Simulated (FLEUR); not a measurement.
# BeSe under changes of volume

One of the cells (16.290 Å³/atom); the others are scaled copies at fixed shape and fractional positions:

```
Se Be
1.0
     0.00000    2.53500    2.53500
     2.53500    0.00000    2.53500
     2.53500    2.53500    0.00000
Se Be
1 1
Cartesian
  3.8025 3.8025 3.8025
  0.0000 0.0000 0.0000
```

```yaml
Program: FLEUR MaX-R8.1 (later development tree)
Functional: PBE
Potentials_or_basis: all-electron
Basis: FLAPW
Kmax: 4.64 1/bohr
k_mesh: 9 × 9 × 9
Occupations: fermi-dirac, width 0.05 eV
Spin: no spin polarisation
```

```csv
volume (Å³/atom),energy over the lowest point (meV/atom),gap on the mesh (eV)
15.313,?,?
15.639,46.74,2.52
15.965,29.61,2.57
16.290,16.75,2.62
16.616,7.71,2.66
16.942,2.30,2.70
17.268,0.00,2.74
```

Question: What does the run at 15.313 Å³/atom give?

Answer: Energy over the lowest point 68.58 meV/atom; gap on the mesh 2.47 eV.

Worked out: A Birch-Murnaghan fit of order 3 (a polynomial in V^(-2/3)) to the other rows has its minimum at 17.35 Å³/atom, just outside them, with B0 = V·E''(V) = 75 GPa and B' = 3.9. It gives 68.59 meV/atom at 15.313 Å³/atom, against the run's 68.58. A straight line through the other rows of the gap, of slope 2.21 eV per unit of ln V, extrapolates to 2.48 eV, against the run's 2.47.

Energies are extrapolated to zero smearing.

Caveats: an odd mesh through Γ misses points on the zone boundary, where band edges often lie. Spin-orbit coupling on Se is left out.

Timing: 7 timed runs behind this (PBE equation of state; inputs of 2 atoms) needed 42 to 56 s of wall time each (median 50 s), on one thread of Arm Neoverse V1. Launch command: `inpgen -f crystal.txt -profile fastHighL; fleur_MPI`. The hosts were shared, so the times are rough.
